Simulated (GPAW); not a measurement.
NaCl:

```xyz
2
Lattice="3.5022 0.0000 0.0000 0.0000 3.5022 0.0000 0.0000 0.0000 3.5022" Properties=species:S:1:pos:R:3 pbc="T T T"
Cl    1.7511    1.7511    1.7511
Na    0.0000    0.0000    0.0000
```

Measurements of this composition are mostly on another form, of space group No. 225.

| Item | Value |
| --- | --- |
| Program | GPAW 26.7.0 |
| Task | relaxation of cell and atoms |
| Functional | LDA |
| Potentials or basis | the program's PAW data sets (release 1.2.1) made for this functional |
| Cutoff | 800 eV |
| Basis | pw |
| k mesh | 8 × 8 × 8 |
| Occupations | fermi-dirac, width 0.05 eV |
| Spin | no spin polarisation |

At the start: pressure -3.0 GPa; volume 21.48 Å³/atom.

Question: How do energy, volume and symmetry change on relaxing?

Answer: Over 4 steps the energy falls by 24.1 meV/atom and the volume is 19.22 Å³/atom (-10.5 %); space group Pm-3m (No. 221, to 0.05 Å).

Step by step:
```
step  energy change (eV)  largest force (eV/Å)  pressure (GPa)  volume (Å³)
   1              0.0000                0.0000           -3.04        42.96
   2             -0.0068                0.0000           -2.86        42.58
   3             -0.0465                0.0000            0.70        37.61
   4             -0.0482                0.0000           -0.10        38.45
```

Final structure:
```
Cl Na
1.0
     3.37517    0.00000    0.00000
     0.00000    3.37517    0.00000
     0.00000    0.00000    3.37517
Cl Na
1 1
Cartesian
  1.6876 1.6876 1.6876
  0.0000 0.0000 0.0000
```

Caveat: the real-space grid changes only in steps as the cell moves.

The LDA cell relaxation behind this (2 atoms in its input) took 64 s (wall time) on one thread of Arm Neoverse V1. The host was shared with other jobs.
